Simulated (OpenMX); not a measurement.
# CdSe (Cadmoselite) (P6_3mc) in OpenMX: reference runs

Reference runs on CdSe (Cadmoselite): the cell as given and a disturbed copy.

Program: OpenMX 3.8.5. These are calculated values, not measurements. Logs are shortened: lines on timing, memory, paths and dates and some standing lists are left out, and cuts for length are marked.

**Measured values to compare with.**

From a printed reference work, data compilation, for a bulk crystal of CdSe at 2 K: band gap 1.841 eV.

The results are compared with them further down.

## Step 1: The structure

Symmetry: P6_3mc, No. 186, hexagonal system. Conventional cell: a = 4.300 Å, b = 4.300 Å, c = 7.020 Å, α = 90.00°, β = 90.00°, γ = 120.00°. Around Cd (site symmetry 3m) lie 4 Se at 2.61 to 2.70 Å. Se (site symmetry 3m) has 4 Cd at 2.61 to 2.70 Å as nearest neighbours.

## Step 2: Single point, PBE

Contents of CdSe.dat:

```
System.CurrrentDirectory             ./
System.Name                          CdSe
DATA.PATH                            ./DFT_DATA13
level.of.stdout                      1
level.of.fileout                     1
Species.Number                       2
<Definition.of.Atomic.Species
  Cd  Cd7.0-s3p2d2           Cd_PBE13
  Se  Se7.0-s3p2d2           Se_PBE13
Definition.of.Atomic.Species>

Atoms.Number                         4
Atoms.SpeciesAndCoordinates.Unit     FRAC
<Atoms.SpeciesAndCoordinates
    1  Cd    0.6666666667    0.3333333333    0.5000000000   6.000  6.000
    2  Cd    0.3333333333    0.6666666667    0.0000000000   6.000  6.000
    3  Se    0.6666666667    0.3333333333    0.8850000000   3.000  3.000
    4  Se    0.3333333333    0.6666666667    0.3850000000   3.000  3.000
Atoms.SpeciesAndCoordinates>

Atoms.UnitVectors.Unit               Ang
<Atoms.UnitVectors
     4.3000000000    0.0000000000    0.0000000000
    -2.1500000000    3.7239092363    0.0000000000
     0.0000000000    0.0000000000    7.0200000000
Atoms.UnitVectors>

scf.XcType                           GGA-PBE
scf.SpinPolarization                 off
scf.ElectronicTemperature            580.226
scf.energycutoff                     500.0
scf.maxIter                          100
scf.EigenvalueSolver                 band
scf.Kgrid                            7 7 5
scf.Mixing.Type                      rmm-diisk
scf.Init.Mixing.Weight               0.05
scf.Min.Mixing.Weight                0.001
scf.Max.Mixing.Weight                0.3
scf.Mixing.History                   25
scf.Mixing.StartPulay                8
scf.criterion                        1.0e-8
scf.stress.tensor                    on
MD.Type                              nomd
```

Potentials or basis: OpenMX 2013 PBE set, Cd7.0-s3p2d2, Se7.0-s3p2d2, grid cutoff 500 Ry.

Command:

```sh
openmx CdSe.dat -nt 1 > CdSe.std
```

CdSe.out:

```text
Required cutoff energy (Ryd) for 3D-grids = 500.0000
      Used cutoff energy (Ryd) for 3D-grids = 498.2461, 498.2461, 516.8569
  Num. of grids of a-, b-, and c-axes = 50, 50, 96

  Num.Grid1.    50
  Num.Grid2.    50
  Num.Grid3.    96

  Cell_Volume =    758.579605224146 (Bohr^3)
  GridVol     =      0.003160748355 (Bohr^3)
  Cell vectors (bohr) of the grid cell (gtv)
    gtv_a =  0.162516435018,  0.000000000000,  0.000000000000
    gtv_b = -0.081258217509,  0.140743361259,  0.000000000000
    gtv_c =  0.000000000000,  0.000000000000,  0.138186212915
    |gtv_a| =  0.162516435018
    |gtv_b| =  0.162516435019
    |gtv_c| =  0.138186212915

***********************************************************

***********************************************************
                  SCF history at MD= 1
***********************************************************

   SCF=   1  NormRD=  1.000000000000  Uele= -14.483637706102
   SCF=   2  NormRD=  1.278089947260  Uele= -14.556665948350
   SCF=   3  NormRD=  1.238744635878  Uele= -14.575538155426
   SCF=   4  NormRD=  0.669377559556  Uele= -14.866066388828
   SCF=   5  NormRD=  0.412989609745  Uele= -14.995564231880
   SCF=   6  NormRD=  0.279657071438  Uele= -15.056039364401
   SCF=   7  NormRD=  0.198071571200  Uele= -15.085868201448
   SCF=   8  NormRD=  0.142628107424  Uele= -15.101629914475
   SCF=   9  NormRD=  0.010286687678  Uele= -15.124051144465
   SCF=  10  NormRD=  0.001821783094  Uele= -15.128719465910
   SCF=  11  NormRD=  0.000542956355  Uele= -15.127664707353
   SCF=  12  NormRD=  0.000025587548  Uele= -15.127752352634
   SCF=  13  NormRD=  0.000005683623  Uele= -15.127739629163
   SCF=  14  NormRD=  0.000001000292  Uele= -15.127739355428
   SCF=  15  NormRD=  0.000000320473  Uele= -15.127739683987
   SCF=  16  NormRD=  0.000000014175  Uele= -15.127739719556
   SCF=  17  NormRD=  0.000000001110  Uele= -15.127739722230

***********************************************************
        Total energy (Hartree) at MD = 1
***********************************************************

  Uele.        -15.127739722230

  Ukin.         84.914754822612
  UH0.        -936.338970390593
  UH1.           0.021949649256
  Una.         -71.456492018225
  Unl.          -1.584038855721
  Uxc0.        -18.162836303394
  Uxc1.        -18.162836303394
  Ucore.       834.141595831035
  Uhub.          0.000000000000
  Ucs.           0.000000000000
  Uzs.           0.000000000000
  Uzo.           0.000000000000
  Uef.           0.000000000000
  UvdW           0.000000000000
  Utot.       -126.626873568425

  Note:
[... 19 lines left out ...]
  (see also PRB 72, 045121(2005) for the energy contributions)

  Chemical potential (Hartree)      -0.171172549235

***********************************************************
           Eigenvalues (Hartree) of SCF KS-eq.
***********************************************************

   Chemical Potential (Hatree) =  -0.17117254923505
   Number of States            =  35.99999999999999
   Eigenvalues
              Up-spin           Down-spin

   kloop=0
   k1=  -0.42857 k2=  -0.42857 k3=  -0.40000

    1   -0.63585098125083  -0.63585098125083
    2   -0.63481038787677  -0.63481038787677
    3   -0.47518523646199  -0.47518523646199
    4   -0.47481845540267  -0.47481845540267
    5   -0.47367031593325  -0.47367031593325
    6   -0.47354863306986  -0.47354863306986
[... 45 lines left out ...]
   23    0.04651940131828   0.04651940131828
   24    0.11088488786703   0.11088488786703
   [... 52 higher levels ...]

   [... 120 further k-points ...]

   kloop=122
   k1=   0.00000 k2=  -0.00000 k3=   0.00000

    1   -0.65108958816979  -0.65108958816979
    2   -0.63814969455106  -0.63814969455106
    3   -0.48136632546701  -0.48136632546701
    4   -0.48097367527245  -0.48097367527245
    5   -0.47942590016820  -0.47942590016820
    6   -0.47895412664697  -0.47895412664697
[... 16 lines left out ...]
   23    0.03611697621323   0.03611697621323
   24    0.06903815283106   0.06903815283106
   [... 52 higher levels ...]

***********************************************************
                   Mulliken populations
***********************************************************

  Total spin moment (muB)   0.000000000

                    Up spin      Down spin     Sum           Diff
      1   Cd      5.820237505  5.820237505  11.640475010   0.000000000
      2   Cd      5.820237505  5.820237505  11.640475010   0.000000000
      3   Se      3.179762495  3.179762495   6.359524990   0.000000000
      4   Se      3.179762495  3.179762495   6.359524990   0.000000000

 Sum of MulP: up   =    18.00000 down          =    18.00000
              total=    36.00000 ideal(neutral)=    36.00000

  Decomposed Mulliken populations

    1   Cd          Up spin      Down spin     Sum           Diff
            multiple
  s           0    0.446096326  0.446096326   0.892192652   0.000000000
   sum over m      0.446096326  0.446096326   0.892192652   0.000000000
  s           1   -0.001400796 -0.001400796  -0.002801592   0.000000000
   sum over m     -0.001400796 -0.001400796  -0.002801592   0.000000000
  s           2   -0.005198701 -0.005198701  -0.010397401   0.000000000
   sum over m     -0.005198701 -0.005198701  -0.010397401   0.000000000
   sum over m+mul  0.439496829  0.439496829   0.878993658   0.000000000
  px          0    0.123002058  0.123002058   0.246004116   0.000000000
  py          0    0.123087368  0.123087368   0.246174736   0.000000000
  pz          0    0.119298523  0.119298523   0.238597045   0.000000000
   sum over m      0.365387949  0.365387949   0.730775897   0.000000000
  px          1   -0.005318615 -0.005318615  -0.010637230   0.000000000
  py          1   -0.005312627 -0.005312627  -0.010625253   0.000000000
  pz          1   -0.005773258 -0.005773258  -0.011546515   0.000000000
   sum over m     -0.016404499 -0.016404499  -0.032808999   0.000000000
   sum over m+mul  0.348983449  0.348983449   0.697966898   0.000000000
  d3z^2-r^2   0    0.993268146  0.993268146   1.986536293   0.000000000
  dx^2-y^2    0    0.992933991  0.992933991   1.985867982   0.000000000
  dxy         0    0.992937998  0.992937998   1.985875995   0.000000000
[... 90 lines left out ...]
  pz          1   -0.006187622 -0.006187622  -0.012375245   0.000000000
   sum over m     -0.017992650 -0.017992650  -0.035985300   0.000000000
   sum over m+mul  2.203295950  2.203295950   4.406591901   0.000000000
  d3z^2-r^2   0    0.008694284  0.008694284   0.017388568   0.000000000
  dx^2-y^2    0    0.009672944  0.009672944   0.019345888   0.000000000
  dxy         0    0.009679250  0.009679250   0.019358500   0.000000000
  dxz         0    0.008565192  0.008565192   0.017130384   0.000000000
  dyz         0    0.008571971  0.008571971   0.017143941   0.000000000
   sum over m      0.045183640  0.045183640   0.090367280   0.000000000
  d3z^2-r^2   1   -0.008571807 -0.008571807  -0.017143613   0.000000000
  dx^2-y^2    1   -0.004363552 -0.004363552  -0.008727104   0.000000000
  dxy         1   -0.004362466 -0.004362466  -0.008724933   0.000000000
  dxz         1   -0.002258690 -0.002258690  -0.004517380   0.000000000
  dyz         1   -0.002254813 -0.002254813  -0.004509626   0.000000000
   sum over m     -0.021811329 -0.021811329  -0.043622657   0.000000000
   sum over m+mul  0.023372311  0.023372311   0.046744623   0.000000000

***********************************************************
       xyz-coordinates (Ang) and forces (Hartree/Bohr)
***********************************************************

<coordinates.forces
  4
    1    Cd     2.15000   1.24130   3.51000   0.000118608262 -0.000058479504  0.006409517348
    2    Cd    -0.00000   2.48261   0.00000  -0.000118607784  0.000058479300  0.006409517341
    3    Se     2.15000   1.24130   6.21270   0.000133702855 -0.000067369715 -0.006413868095
    4    Se    -0.00000   2.48261   2.70270  -0.000133703334  0.000067369920 -0.006413868092
coordinates.forces>

***********************************************************
       Fractional coordinates of the final structure
***********************************************************

     1     Cd     0.66666666670000   0.33333333330000   0.50000000000000
     2     Cd     0.33333333330000   0.66666666670000   0.00000000000000
     3     Se     0.66666666670000   0.33333333330000   0.88500000000000
     4     Se     0.33333333330000   0.66666666670000   0.38500000000000
```

CdSe.std:

```text
*******************************************************
 Welcome to OpenMX   Ver. 3.8.5
 Copyright (C), 2002-2014, T. Ozaki
 OpenMX comes with ABSOLUTELY NO WARRANTY.
 This is free software, and you are welcome to
 redistribute it under the constitution of the GNU-GPL.
*******************************************************
[... 230 lines left out ...]
  Uzs   =       0.000000000000
  Uzo   =       0.000000000000
  Uef   =       0.000000000000
  UvdW  =       0.000000000000
  Utot  =    -126.626873568425

*******************************************************
             MD or geometry opt. at MD = 1
*******************************************************

outputting data on grids to files...

The calculation was normally finished.
```

Wall time 2.1 min (1 thread of Arm Neoverse V1, shared host); peak memory 1.2 GiB.

What came out:

- Free energy: -3445.6928 eV
- Pressure: 3.6 GPa
- Largest force: 0.330 eV/Å
- Band gap on the k mesh: 0.89 eV, direct
- Mulliken charges: Cd +0.36; Se -0.36 e

Forces on the atoms (eV/Å):
```
Cd   0.006 -0.003  0.330
Cd  -0.006  0.003  0.330
Se   0.007 -0.003 -0.330
Se  -0.007  0.003 -0.330
```

Levels at points of the mesh, in eV from the valence-band top:
| k point | band 15 | band 16 | band 17 | band 18 | band 19 | band 20 | band 21 | band 22 |
| --- | --- | --- | --- | --- | --- | --- | --- | --- |
| (0.00, 0.00, 0.00) | -0.74 | -0.01 | -0.01 | 0.00 | 0.89 | 2.22 | 5.86 | 5.86 |

Caveat: Mulliken charges move with the basis; the basis of atomic orbitals isn't converged, which shifts pressures, moduli and gaps.

## Step 3: Single point, PBE (atoms moved at random, drawn with an rms of 0.05 Å)

CdSe.dat: that of step 2 with these lines changed.

```diff
@@ -4,3 +4,3 @@
 level.of.stdout                      1
-level.of.fileout                     1
+level.of.fileout                     0
 Species.Number                       2
@@ -14,6 +14,6 @@
 <Atoms.SpeciesAndCoordinates
-    1  Cd    0.6666666667    0.3333333333    0.5000000000   6.000  6.000
-    2  Cd    0.3333333333    0.6666666667    0.0000000000   6.000  6.000
-    3  Se    0.6666666667    0.3333333333    0.8850000000   3.000  3.000
-    4  Se    0.3333333333    0.6666666667    0.3850000000   3.000  3.000
+    1  Cd    0.6672760000    0.3314140000    0.5001450000   6.000  6.000
+    2  Cd    0.3390840000    0.6799250000    0.0004670000   6.000  6.000
+    3  Se    0.6741330000    0.3274550000    0.8799150000   3.000  3.000
+    4  Se    0.3272760000    0.6622990000    0.3841000000   3.000  3.000
 Atoms.SpeciesAndCoordinates>
```

Potentials or basis: OpenMX 2013 PBE set, Cd7.0-s3p2d2, Se7.0-s3p2d2, grid cutoff 500 Ry.

Command:

```sh
openmx CdSe.dat -nt 1 > CdSe.std
```

CdSe.out:

```text
Required cutoff energy (Ryd) for 3D-grids = 500.0000
      Used cutoff energy (Ryd) for 3D-grids = 498.2461, 498.2461, 516.8569
  Num. of grids of a-, b-, and c-axes = 50, 50, 96

  Num.Grid1.    50
  Num.Grid2.    50
  Num.Grid3.    96

  Cell_Volume =    758.579605224146 (Bohr^3)
  GridVol     =      0.003160748355 (Bohr^3)
  Cell vectors (bohr) of the grid cell (gtv)
    gtv_a =  0.162516435018,  0.000000000000,  0.000000000000
    gtv_b = -0.081258217509,  0.140743361259,  0.000000000000
    gtv_c =  0.000000000000,  0.000000000000,  0.138186212915
    |gtv_a| =  0.162516435018
    |gtv_b| =  0.162516435019
    |gtv_c| =  0.138186212915

***********************************************************

[... 300 lines left out ...]
  dx^2-y^2    0    0.009605452  0.009605452   0.019210904   0.000000000
  dxy         0    0.009641494  0.009641494   0.019282988   0.000000000
  dxz         0    0.008546534  0.008546534   0.017093067   0.000000000
  dyz         0    0.008613543  0.008613543   0.017227086   0.000000000
   sum over m      0.045215525  0.045215525   0.090431050   0.000000000
  d3z^2-r^2   1   -0.008450877 -0.008450877  -0.016901755   0.000000000
  dx^2-y^2    1   -0.004424933 -0.004424933  -0.008849867   0.000000000
  dxy         1   -0.004275876 -0.004275876  -0.008551753   0.000000000
  dxz         1   -0.002511643 -0.002511643  -0.005023286   0.000000000
  dyz         1   -0.002389378 -0.002389378  -0.004778756   0.000000000
   sum over m     -0.022052708 -0.022052708  -0.044105416   0.000000000
   sum over m+mul  0.023162817  0.023162817   0.046325634   0.000000000

***********************************************************
       xyz-coordinates (Ang) and forces (Hartree/Bohr)
***********************************************************

<coordinates.forces
  4
    1    Cd     2.15675   1.23416   3.51102  -0.002904361019 -0.001668474258  0.003890786933
    2    Cd    -0.00378   2.53198   0.00328   0.004610315949 -0.008881497873  0.005710574882
    3    Se     2.19474   1.21941   6.17700  -0.004996802719  0.009012138641 -0.002538261714
    4    Se    -0.01666   2.46634   2.69638   0.003368677129  0.001366181971 -0.007053286455
coordinates.forces>

***********************************************************
       Fractional coordinates of the final structure
***********************************************************

     1     Cd     0.66727600000000   0.33141400000000   0.50014500000000
     2     Cd     0.33908400000000   0.67992500000000   0.00046700000000
     3     Se     0.67413300000000   0.32745500000000   0.87991500000000
     4     Se     0.32727600000000   0.66229900000000   0.38410000000000
```

Run time: 2.3 min. Hardware: 1 thread of Arm Neoverse V1, shared host; peak memory 1.2 GiB.

What came out:

```
Free energy            : -3445.6792 eV
Pressure               : 3.7 GPa
Largest force          : 0.592 eV/Å
Band gap on the k mesh : 0.87 eV, direct
Mulliken charges       : Cd +0.36; Se -0.36 e
```

Forces in eV/Å, atoms in the order of the input:
```
Cd  -0.149 -0.086  0.200
Cd   0.237 -0.457  0.294
Se  -0.257  0.463 -0.131
Se   0.173  0.070 -0.363
```

Caveat: Mulliken charges move with the basis; the basis of atomic orbitals isn't converged, which shifts pressures, moduli and gaps.

## Step 4: Comparison with measurements

Step 2. A measured gap of CdSe is 1.841 eV (2 K; a printed reference work, data compilation); the calculated 0.89 eV misses it by -0.95 eV. Spin-orbit coupling on Cd, Se is left out. The value is that of PBE in an atomic basis (OpenMX 2013 PBE set, Cd7.0-s3p2d2, Se7.0-s3p2d2, grid cutoff 500 Ry), whose error adds to the functional's,, without temperature or zero-point motion. Semilocal functionals fall short of measured gaps as a rule.
